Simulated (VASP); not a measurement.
## Al2O3: relaxation of cell and atoms with RPBE+D3(BJ)

The system is Al2O3.

```
CELL_PARAMETERS angstrom
2.39880 1.38495 4.46271
-2.39880 1.38495 4.46271
0.00000 -2.76990 4.46271
ATOMIC_POSITIONS crystal
Al 0.69320 0.69320 0.69320
Al 0.30680 0.30680 0.30680
Al 0.50000 0.50000 0.50000
Al 0.00000 0.00000 0.00000
O 0.10797 0.39604 0.72036
O 0.27964 0.89203 0.60396
O 0.60396 0.27964 0.89203
O 0.39604 0.72036 0.10797
O 0.72036 0.10797 0.39604
O 0.89203 0.60396 0.27964
```

Measurements of this composition are mostly on another form, of space group No. 167.

| Item | Value |
| --- | --- |
| Program | VASP 6.6.1 |
| Task | relaxation of cell and atoms |
| Functional | RPBE |
| Dispersion | D3(BJ) |
| Potentials or basis | VASP PAW PBE potentials, release 64 (Al, O) |
| Cutoff | 600 eV |
| k mesh | 7 × 7 × 7 |
| Occupations | fermi-dirac, width 0.05 eV |
| Spin | no spin polarisation |
| Further INCAR settings | ALGO = Normal; EDIFF = 1e-06; IBRION = 2; EDIFFG = -0.005; NSW = 60; ISIF = 3 |

```yaml
Relaxed_volume: 8.57 Å³/atom
Relaxed_cell: a = 5.180 Å, b = 5.180 Å, c = 5.180 Å, α = 54.53°, β = 54.53°, γ = 54.53°
Space_group_after_relaxing_to_0.05_Å: R-3 (No. 148)
Energy_gained_by_relaxing: 8.9 meV/atom
Ionic_steps: 10
Pressure_after_relaxing: 0.0 GPa
Largest_force_after_relaxing: 0.004 eV/Å
Band_gap_on_the_k_mesh: 6.54 eV, direct
Dispersion_energy_per_atom: -0.972 eV
```

Forces on the atoms (eV/Å):
```
Al   0.000  0.000  0.003
Al   0.000  0.000 -0.003
Al   0.000  0.000  0.000
Al   0.000  0.000  0.000
O    0.003 -0.003 -0.001
O   -0.001 -0.004  0.001
O    0.004  0.001  0.001
O   -0.004 -0.001 -0.001
O    0.001  0.004 -0.001
O   -0.003  0.003  0.001
```

Step by step:
| step | energy change (eV) | largest force (eV/Å) | pressure (GPa) | volume (Å³) |
| --- | --- | --- | --- | --- |
| 1 | 0.0000 | 0.3109 | -6.18 | 88.96 |
| 2 | -0.0535 | 0.3344 | 4.74 | 84.61 |
| 3 | -0.0699 | 0.3247 | 0.97 | 85.99 |
| 4 | -0.0861 | 0.1267 | -0.15 | 85.87 |
| 5 | -0.0861 | 0.1234 | -0.12 | 85.88 |
| 6 | -0.0883 | 0.0658 | -0.02 | 85.79 |
| 7 | -0.0883 | 0.0670 | -0.02 | 85.79 |
| 8 | -0.0890 | 0.0281 | -0.01 | 85.76 |
| 9 | -0.0891 | 0.0243 | -0.01 | 85.74 |
| 10 | -0.0892 | 0.0044 | 0.00 | 85.73 |

Final structure:
```cif
data_structure
_symmetry_space_group_name_H-M 'P 1'
_symmetry_Int_Tables_number 1
_cell_length_a 5.1798
_cell_length_b 5.1798
_cell_length_c 5.1798
_cell_angle_alpha 54.529
_cell_angle_beta 54.529
_cell_angle_gamma 54.529
_cell_volume 85.73
loop_
_atom_site_label
_atom_site_type_symbol
_atom_site_fract_x
_atom_site_fract_y
_atom_site_fract_z
_atom_site_occupancy
Al1 Al 0.69456 0.69456 0.69456 1
Al2 Al 0.30544 0.30544 0.30544 1
Al3 Al 0.50000 0.50000 0.50000 1
Al4 Al 0.00000 0.00000 0.00000 1
O1 O 0.10830 0.39587 0.72553 1
O2 O 0.27447 0.89170 0.60413 1
O3 O 0.60413 0.27447 0.89170 1
O4 O 0.39587 0.72553 0.10830 1
O5 O 0.72553 0.10830 0.39587 1
O6 O 0.89170 0.60413 0.27447 1
```

Levels at points of the mesh, in eV from the valence-band top:
| k point | band 22 | band 23 | band 24 | band 25 | band 26 | band 27 |
| --- | --- | --- | --- | --- | --- | --- |
| (0.00, 0.00, 0.00) | -0.03 | -0.03 | 0.00 | 6.54 | 9.32 | 11.47 |

Wall time 11 min on 1 thread of AMD EPYC 9R45 96-Core Processor (Zen 5), on a shared host, peak memory 0.35 GiB.

Caveat: the PAW data sets were made with another functional, which shifts forces and pressure a little; an odd mesh through Γ misses points on the zone boundary, where band edges often lie.
